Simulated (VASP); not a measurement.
Crystal: PdPt.

```
CELL_PARAMETERS angstrom
1.38340 0.79871 4.56037
-1.38340 0.79871 4.56037
0.00000 -1.59741 4.56037
ATOMIC_POSITIONS crystal
Pt 0.50000 0.50000 0.50000
Pd 0.00000 0.00000 0.00000
```

The cell comes from a database or a generator and needn't be the stable form of this composition.

* Program: VASP 6.6.1
* Task: relaxation of cell and atoms
* Functional: PBEsol
* Dispersion: D3(BJ)
* Potentials or basis: VASP PAW PBE potentials, release 64 (Pt, Pd)
* Cutoff: 600 eV
* k mesh: 11 × 11 × 11
* Occupations: fermi-dirac, width 0.05 eV
* Spin: no spin polarisation

At the start: pressure -13.4 GPa; volume 15.12 Å³/atom.

Problem. Where does the relaxation end?

Solution. Over 9 steps the energy falls by 37.5 meV/atom and the volume is 14.28 Å³/atom (-5.5 %); space group R-3m (No. 166, to 0.05 Å).

The path:
```csv
step,energy change (eV),largest force (eV/Å),pressure (GPa),volume (Å³)
1,0.0000,0.0000,-13.40,30.23
2,0.4268,0.0000,52.15,25.03
3,-0.0738,0.0000,-0.67,28.65
4,-0.0740,0.0000,-0.11,28.59
5,-0.0740,0.0000,0.21,28.55
6,-0.0750,0.0000,0.22,28.55
7,-0.0750,0.0000,0.22,28.55
8,-0.0750,0.0000,-0.45,28.62
9,-0.0751,0.0000,0.00,28.57
```

Final structure:
```yaml
crystal:
  lattice:
    - [1.36251, 0.78665, 4.44251]
    - [-1.36251, 0.78665, 4.44251]
    - [0.00000, -1.57329, 4.44251]
  atoms:
    - { symbol: Pt, position: [0.50000, 0.50000, 0.50000] }
    - { symbol: Pd, position: [0.00000, 0.00000, 0.00000] }
```

Caveat: the PAW data sets were made with another functional, which shifts forces and pressure a little; pairwise dispersion overbinds metals, which lowers pressure and volume.

The PBEsol+D3(BJ) cell relaxation behind this (2 atoms in its input) needed 8.1 min of wall time on one MPI rank of Intel Xeon 6975P-C (Granite Rapids). The command was `mpirun -np 1 vasp_std > vasp.out`. The host was shared with other jobs, which can slow a run.
